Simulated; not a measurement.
## Na₂MoO₄: ¹⁷O NMR of the central transition

Cell: a COD entry, ions relaxed with PBE at fixed cell.

```cif
data_Na2MoO4
_symmetry_space_group_name_H-M 'Fd-3m:1'
_symmetry_Int_Tables_number 227
_cell_length_a 9.1089
_cell_length_b 9.1089
_cell_length_c 9.1089
_cell_angle_alpha 90.000
_cell_angle_beta 90.000
_cell_angle_gamma 90.000
loop_
_atom_site_label
_atom_site_type_symbol
_atom_site_symmetry_multiplicity
_atom_site_Wyckoff_symbol
_atom_site_fract_x
_atom_site_fract_y
_atom_site_fract_z
Na Na 16 c 0.6250 0.6250 0.1250
Mo Mo 8 b 0.0000 0.0000 0.5000
O O 32 e 0.8871 0.8871 0.3871
```

One atom of each set is listed; the run and its k-mesh use a cell of 14 atoms with edges of 6.44, 6.44, 6.44 Å.

Computed with an electronic-structure code: DFT, PBE, plane waves and PAW, scalar-relativistic, 420 eV cutoff, Γ-centred 4×4×4 k-points, Fermi–Dirac smearing 0.02 eV.

¹⁷O has I = 5/2 and Q = -25.58 mb (Pyykkö 2018); at 7.05 T its Larmor frequency is ν₀ = 40.7 MHz. Only the quadrupole interaction is simulated: positions count from each site's isotropic chemical shift, and J coupling is left out, as are shift anisotropy and dipolar coupling, which fast spinning averages.

Question: Give C_Q, η, the quadrupolar product P_Q = |C_Q|(1 + η²/3)^½, the second-order isotropic shift and the breadth of the pattern (fast magic-angle spinning) for each O site.

Answer: 

| site | first shell | C_Q (MHz) | η | P_Q (MHz) | δ_QIS (ppm) | breadth (kHz) |
| --- | --- | --- | --- | --- | --- | --- |
| O | 1 Mo at 1.78 Å; also 3 Na at 2.39 Å | -1.50 | 0.00 | 1.50 | -8.19 | 0.714 |

δ_QIS = −(ν_Q²/30ν₀²)[I(I+1) − 3/4](1 + η²/3) × 10⁶ ppm with ν_Q = 3|C_Q|/[2I(2I−1)]; it falls as 1/B₀² in ppm, and the breadth as 1/B₀ in kHz.

An axis of threefold or higher order runs through O, so V_zz lies along it and η is zero.

Without spin–orbit coupling (the program notes it for Mo) the gradients can shift by some per cent, and by up to a factor of two, as the program warns.

Timing: the run behind this (14 atoms in its input) took 18 s of wall time on one thread of Arm Neoverse V2. Launch command: `dft run input.yaml --threads 1 --pin off --max-ram 2560MiB --backend cpu --events-out ev --progress --plain --runs-dir out`. The host was shared, so the time is rough. The program was a development build.
